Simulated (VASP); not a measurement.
# TiB (F-43m) in VASP: a series of runs

Runs on TiB. Level: PBE. Tasks: density of states, electric field gradients.

All numbers are computed with VASP 6.6.1; they aren't measurements. Logs are shortened: lines on timing, memory, paths and dates and some standing lists are left out, and cuts for length are marked.

**1. Starting point**

It takes space group F-43m (No. 216, cubic). The conventional cell has a = 4.202 Å, b = 4.202 Å, c = 4.202 Å, α = 90.00°, β = 90.00°, γ = 90.00°. Ti (site symmetry -43m) is surrounded by 4 B at 1.82 Å. B (site symmetry -43m) is surrounded by 4 Ti at 1.82 Å.

**2. Density of states, PBE**

POSCAR

```
TiB
1.0
    0.0000000000      2.1010000000      2.1010000000
    2.1010000000      0.0000000000      2.1010000000
    2.1010000000      2.1010000000      0.0000000000
Ti B
1 1
Direct
    0.7500000000      0.7500000000      0.7500000000
    0.0000000000      0.0000000000      0.0000000000
```

INCAR.step1

```
SYSTEM = TiB
PREC     = Accurate       ! precision mode
ENCUT    = 520            ! plane-wave cutoff, eV
EDIFF    = 1E-6           ! SCF threshold, eV
ISMEAR   = -1             ! smearing method
SIGMA    = 0.05           ! smearing width, eV
LREAL    = .False.        ! projectors in reciprocal space
LASPH    = .True.         ! aspherical terms in the spheres
NELM     = 60             ! most SCF steps
ALGO     = Fast           ! electronic algorithm
ISIF     = 2              ! what is computed and relaxed
LWAVE    = .False.        ! write WAVECAR
LCHARG   = .True.         ! write CHGCAR
LMAXMIX  = 4              ! l up to which the mixer works
GGA      = PE             ! functional
NBANDS   = 14             ! bands
```

KPOINTS.step1

```
Automatic mesh
0
Gamma
  13 13 13
  0 0 0
```

INCAR.step2

```
SYSTEM = TiB
PREC     = Accurate       ! precision mode
ENCUT    = 520            ! plane-wave cutoff, eV
EDIFF    = 1E-6           ! SCF threshold, eV
ISMEAR   = -5             ! smearing method
SIGMA    = 0.05           ! smearing width, eV
LREAL    = .False.        ! projectors in reciprocal space
LASPH    = .True.         ! aspherical terms in the spheres
NELM     = 60             ! most SCF steps
ALGO     = Fast           ! electronic algorithm
ISIF     = 2              ! what is computed and relaxed
LWAVE    = .False.        ! write WAVECAR
LCHARG   = .False.        ! write CHGCAR
LMAXMIX  = 4              ! l up to which the mixer works
GGA      = PE             ! functional
LORBIT   = 11             ! projections on sites
NEDOS    = 1001           ! points of the DOS
ICHARG   = 11             ! starting density
```

KPOINTS.step2

```
Automatic mesh
0
Gamma
  20 20 20
  0 0 0
```

Potentials or basis: VASP PAW PBE potentials, release 64 (Ti_sv, B).

Launch:

```bash
$ cat potpaw_PBE.64/Ti_sv/POTCAR potpaw_PBE.64/B/POTCAR > POTCAR
$ cp INCAR.step1 INCAR
$ cp KPOINTS.step1 KPOINTS
$ mpirun -np 1 vasp_std > vasp.out
$ cp INCAR.step2 INCAR
$ cp KPOINTS.step2 KPOINTS
$ mpirun -np 1 vasp_std > vasp.out
```

OUTCAR:

```text
SYSTEM = TiB
   PREC = Accurate
   ENCUT = 520
   EDIFF = 1E-6
   ISMEAR = -5
   LREAL = .False.
   LASPH = .True.
   NELM = 60
   ISIF = 2
   GGA = PE
   LORBIT = 11
   ICHARG = 11

 ion  position               nearest neighbor table
   1  0.750  0.750  0.750-   2 1.82   2 1.82   2 1.82   2 1.82
   2  0.000  0.000  0.000-   1 1.82   1 1.82   1 1.82   1 1.82

  LATTYP: Found a face centered cubic cell.
 ALAT       =     4.2020000000

  Lattice vectors:

 A1 = (   0.0000000000,   2.1010000000,   2.1010000000)
 A2 = (   2.1010000000,   0.0000000000,   2.1010000000)
 A3 = (   2.1010000000,   2.1010000000,   0.0000000000)

Analysis of symmetry for initial positions (statically):
=====================================================================
 Subroutine PRICEL returns:
 Original cell was already a primitive cell.

 Routine SETGRP: Setting up the symmetry group for a
 face centered cubic supercell.

 Subroutine GETGRP returns: Found 24 space group operations
 (whereof 24 operations were pure point group operations)
 out of a pool of 48 trial point group operations.

The static configuration has the point symmetry T_d .

Analysis of symmetry for dynamics (positions and initial velocities):
=====================================================================
 Subroutine PRICEL returns:
 Original cell was already a primitive cell.

 Routine SETGRP: Setting up the symmetry group for a
 face centered cubic supercell.

 Subroutine GETGRP returns: Found 24 space group operations
 (whereof 24 operations were pure point group operations)
 out of a pool of 48 trial point group operations.

The dynamic configuration has the point symmetry T_d .

 Subroutine INISYM returns: Found 24 space group operations
 (whereof 24 operations are pure point group operations),
 and found     1 'primitive' translations

----------------------------------------------------------------------------------------

                                     Primitive cell

  volume of cell :      18.5485

  direct lattice vectors                    reciprocal lattice vectors
     0.000000000  2.101000000  2.101000000    -0.237981913  0.237981913  0.237981913
     2.101000000  0.000000000  2.101000000     0.237981913 -0.237981913  0.237981913
     2.101000000  2.101000000  0.000000000     0.237981913  0.237981913 -0.237981913

  length of vectors
     2.971262695  2.971262695  2.971262695     0.412196765  0.412196765  0.412196765

  position of ions in fractional coordinates (direct lattice)
     0.750000000  0.750000000  0.750000000
     0.000000000  0.000000000  0.000000000

  ion indices of the primitive-cell ions
   primitive index   ion index
                 1           1
                 2           2

----------------------------------------------------------------------------------------

 KPOINTS: Automatic mesh

Automatic generation of k-mesh.
 Grid dimensions read from file:
 generate k-points for:   20   20   20

 Generating k-lattice:

  Cartesian coordinates                     Fractional coordinates (reciprocal lattice)
    -0.011899096  0.011899096  0.011899096     0.050000000  0.000000000  0.000000000
     0.011899096 -0.011899096  0.011899096     0.000000000  0.050000000  0.000000000
     0.011899096  0.011899096 -0.011899096     0.000000000  0.000000000  0.050000000

  Length of vectors
     0.020609838  0.020609838  0.020609838

  Shift w.r.t. Gamma in fractional coordinates (k-lattice)
     0.000000000  0.000000000  0.000000000

 TETIRR: Found   1093 inequivalent tetrahedra from    48000

 Subroutine IBZKPT returns following result:
 ===========================================

 Found    256 irreducible k-points:

 Following reciprocal coordinates:
            Coordinates               Weight
  0.000000  0.000000  0.000000      1.000000
  0.050000  0.000000  0.000000      8.000000
  0.100000  0.000000  0.000000      8.000000
  0.150000  0.000000  0.000000      8.000000
  0.200000  0.000000  0.000000      8.000000
  0.250000  0.000000  0.000000      8.000000
[... 16 lines left out ...]
 -0.400000  0.050000  0.000000     24.000000
 -0.350000  0.050000  0.000000     24.000000
 [... further k-points ...]
   k-points           NKPTS =    256   k-points in BZ     NKDIM =    256   number of bands    NBANDS=     11
   number of dos      NEDOS =   1001   number of ions     NIONS =      2
   total plane-waves  NPLWV =  13824
   dimension x,y,z NGX =    24 NGY =   24 NGZ =   24
   dimension x,y,z NGXF=    48 NGYF=   48 NGZF=   48
   ions per type =               1   1
   NGX,Y,Z   is equivalent  to a cutoff of  13.43, 13.43, 13.43 a.u.
   NGXF,Y,Z  is equivalent  to a cutoff of  26.86, 26.86, 26.86 a.u.
 SYSTEM =  TiB
   PREC   = accura    normal or accurate (medium, high low for compatibility)
   ISTART =      0    job   : 0-new  1-cont  2-samecut
   ICHARG =     11    charge: 1-file 2-atom 10-const
   ISPIN  =      1    spin polarized calculation?
   LNONCOLLINEAR =      F non collinear calculations
   LSORBIT =      F    spin-orbit coupling
   LASPH  =      T    aspherical Exc in radial PAW
   ENCUT  =  520.0 eV  38.22 Ry    6.18 a.u.   5.52  5.52  5.52*2*pi/ulx,y,z
   NELM   =     60;   NELMIN=  2; NELMDL=  0     # of ELM steps
   EDIFF  = 0.1E-05   stopping-criterion for ELM
   LREAL  =      F    real-space projection
   EDIFFG = 0.1E-04   stopping-criterion for IOM
   NSW    =      0    number of steps for IOM
   IBRION =     -1    ionic relax: 0-MD 1-quasi-New 2-CG
   NFREE  =      0    steps in history (QN), initial steepest desc. (CG)
   ISIF   =      2    stress and relaxation
   ISYM   =      2    0-nonsym 1-usesym 2-fastsym
   POTIM  = 0.5000    time-step for ionic-motion
   TEBEG  =    0.0;   TEEND  =   0.0 temperature during run
   PSTRESS=    0.0 pullay stress
   NELECT =      15.0000    total number of electrons
   NUPDOWN=      -1.0000    fix difference up-down
   EMIN   =  10.00;   EMAX   =-10.00  energy-range for DOS
   EFERMI =   0.00;   METHOD = LEGACY
   ISMEAR =    -5;   SIGMA  =   0.05  broadening in eV -4-tet -1-fermi 0-gaus
   EFERMI_NEDOS =   21; number of points for ismear=-14 and -15
   IALGO  =     68    algorithm
   IMIX   =      4    mixing-type and parameters
     AMIX     =   0.40;   BMIX     =  1.00
     AMIX_MAG =   1.60;   BMIX_MAG =  1.00
  volume/ion in A,a.u.               =       9.27        62.59
  Fermi-wavevector in a.u.,A,eV,Ry     =   1.525232  2.882270 31.651671  2.326332
  Thomas-Fermi vector in A             =   2.633430
   LORBIT       =     11    0 simple, 1 ext, 2 COOP (PROOUT), +10 PAW based schemes
   GGA     = PE    functional components
   LHFCALC =     F    Hartree Fock is set to
   AEXX    =    0.0000 exact exchange contribution
   IVDW    =     0    specifies the selected vdW correction
   LEPSILON=     F    determine dielectric tensor
   LRPA    =     F    only Hartree local field effects (RPA)
 non-spin polarized calculation
 RMM-DIIS sequential band-by-band and
 Fermi weights with tetrahedron method with Bloechl corrections
  energy-cutoff  :      520.00
  volume of cell :       18.55
 maximum number of plane-waves:       531
 NGX is ok and might be reduce to    24

 number of electron      14.9999998 magnetization

 Free energy of the ion-electron system (eV)
  ---------------------------------------------------
  ext. energy  EPLUGINS =         0.00000000
  ---------------------------------------------------
  free energy    TOTEN  =       -10.02837161 eV

  energy without entropy =      -10.02837161  energy(sigma->0) =      -10.02837161

 E-fermi :   9.2996     XC(G=0): -12.7645

 val. band max:        9.3827620635   @ k =  -0.3000   0.5000   0.2000
 cond. band min:       9.3026824578   @ k =  -0.3000   0.3000   0.0500
 fundamental gap:     -0.0800796057
 Fermi energy:         9.2996031831

 k-point     1 :       0.0000    0.0000    0.0000
  band No.  band energies     occupation
      1     -45.5585      2.00000
      2     -21.6559      2.00000
      3     -21.6559      2.00000
      4     -21.6559      2.00000
      5       0.2620      2.00000
      6       7.3643      2.00000
      7       7.3643      2.00000
      8       7.3643      2.00000
      9      12.5919      0.00000
     10      12.5919      0.00000
     11      21.5992      0.00000

 k-point     2 :       0.0500    0.0000    0.0000
  band No.  band energies     occupation
      1     -45.5557      2.00000
      2     -21.6760      2.00000
      3     -21.6588      2.00000
      4     -21.6588      2.00000
      5       0.3333      2.00000
      6       7.3342      2.00000
      7       7.3964      2.00000
      8       7.3964      2.00000
      9      12.5606      0.00000
     10      12.5606      0.00000
     11      21.6592      0.00000

 k-point     3 :       0.1000    0.0000    0.0000
  band No.  band energies     occupation
      1     -45.5475      2.00000
      2     -21.7338      2.00000
      3     -21.6671      2.00000
      4     -21.6671      2.00000
      5       0.5430      2.00000
      6       7.2496      2.00000
      7       7.4869      2.00000
      8       7.4869      2.00000
      9      12.4812      0.00000
     10      12.4813      0.00000
     11      21.3526      0.00000
[... 267 lines left out ...]
 k-point    23 :      -0.4000    0.0500    0.0000
  band No.  band energies     occupation
      1     -45.4489      2.00000
      2     -22.3817      2.00000
      3     -21.7830      2.00000
      4     -21.7620      2.00000
      5       3.4575      2.00000
      6       6.7448      2.00000
      7       8.0322      2.00000
      8       8.1139      2.00000
      9      13.0133      0.00000
     10      13.4334      0.00000
     11      15.6877      0.00000

 k-point    24 :      -0.3500    0.0500    0.0000
  band No.  band energies     occupation
      1     -45.4603      2.00000
      2     -22.3090      2.00000
      3     -21.7742      2.00000
      4     -21.7478      2.00000
      5       3.0858      2.00000
      6       6.7114      2.00000
      7       8.0282      2.00000
      8       8.1007      2.00000
      9      12.6510      0.00000
     10      13.1832      0.00000
     11      16.4640      0.00000

 [... further k-points ...]

------------------------ aborting loop because EDIFF is reached ----------------------------------------

  FORCE on cell =-STRESS in cart. coord.  units (eV):
  Direction    XX          YY          ZZ          XY          YZ          ZX
  --------------------------------------------------------------------------------------
  -------------------------------------------------------------------------------------
  Total       13.8575932     13.8575932     13.8575932      0.0000000     -0.0000000      0.0000000
  in kB     1196.9892134   1196.9892134   1196.9892134      0.0000000     -0.0000000      0.0000000
  external PRESSURE =    1196.9892134 kB  Pullay stress =       0.0000000 kB

 VOLUME and BASIS-vectors are now :
 -----------------------------------------------------------------------------
  energy-cutoff  :      520.00
  volume of cell :       18.55
      direct lattice vectors                 reciprocal lattice vectors
     0.000000000  2.101000000  2.101000000    -0.237981913  0.237981913  0.237981913
     2.101000000  0.000000000  2.101000000     0.237981913 -0.237981913  0.237981913
     2.101000000  2.101000000  0.000000000     0.237981913  0.237981913 -0.237981913

 POSITION                                       TOTAL-FORCE (eV/Angst)
 -----------------------------------------------------------------------------------
      3.15150      3.15150      3.15150        -0.000000     -0.000000     -0.000000
      0.00000      0.00000      0.00000         0.000000      0.000000      0.000000
 -----------------------------------------------------------------------------------
    total drift:                                0.000001      0.000001      0.000001

  FREE ENERGIE OF THE ION-ELECTRON SYSTEM (eV)
  ---------------------------------------------------
  free  energy   TOTEN  =       -10.0283716140 eV

  energy  without entropy=      -10.0283716140  energy(sigma->0) =      -10.02837161

 total charge

# of ion       s       p       d       tot
------------------------------------------
    1        2.328   6.290   2.672  11.290
    2        0.965   1.376   0.000   2.341
--------------------------------------------------
tot          3.294   7.666   2.672  13.631
```

Run time: 40 s. Hardware: 1 thread of Intel Xeon Platinum 8559C (Emerald Rapids), shared host; peak memory 0.18 GiB.

Results:

| Item | Value |
| --- | --- |
| Valence electrons inside the program's atomic spheres | Ti 11.29; B 2.34 |

States per cell in windows of 1 eV (zero at the Fermi level; states under -8 eV left out):
| from (eV) | total | Ti1_d | B2_p | B2_s | Ti1_p | Ti1_s | B2_d |
| --- | --- | --- | --- | --- | --- | --- | --- |
| -8.0 | 0.18 | 0.00 | 0.00 | 0.06 | 0.01 | 0.04 | 0.00 |
| -7.0 | 0.30 | 0.02 | 0.01 | 0.11 | 0.02 | 0.06 | 0.00 |
| -6.0 | 0.70 | 0.12 | 0.02 | 0.27 | 0.06 | 0.09 | 0.00 |
| -5.0 | 0.81 | 0.24 | 0.03 | 0.32 | 0.08 | 0.04 | 0.00 |
| -4.0 | 0.84 | 0.33 | 0.17 | 0.07 | 0.05 | 0.01 | 0.00 |
| -3.0 | 1.16 | 0.42 | 0.27 | 0.06 | 0.11 | 0.02 | 0.00 |
| -2.0 | 1.78 | 0.93 | 0.49 | 0.01 | 0.06 | 0.04 | 0.00 |
| -1.0 | 1.23 | 0.61 | 0.34 | 0.00 | 0.06 | 0.02 | 0.00 |
| 0.0 | 0.83 | 0.37 | 0.21 | 0.01 | 0.08 | 0.01 | 0.00 |
| 1.0 | 0.71 | 0.31 | 0.20 | 0.00 | 0.07 | 0.01 | 0.00 |
| 2.0 | 1.15 | 0.77 | 0.13 | 0.00 | 0.04 | 0.02 | 0.00 |
| 3.0 | 0.94 | 0.78 | 0.04 | 0.00 | 0.01 | 0.01 | 0.00 |
| 4.0 | 1.46 | 1.27 | 0.07 | 0.00 | 0.02 | 0.02 | 0.00 |
| 5.0 | 0.70 | 0.41 | 0.09 | 0.01 | 0.03 | 0.07 | 0.00 |
| 6.0 | 0.66 | 0.33 | 0.13 | 0.01 | 0.05 | 0.06 | 0.00 |
| 7.0 | 0.21 | 0.08 | 0.05 | 0.00 | 0.02 | 0.02 | 0.00 |

Caveat: the cell as given lies far from equilibrium; tetrahedron occupations give inexact forces and stress in metals.

(Continued in part 2 of 2.)
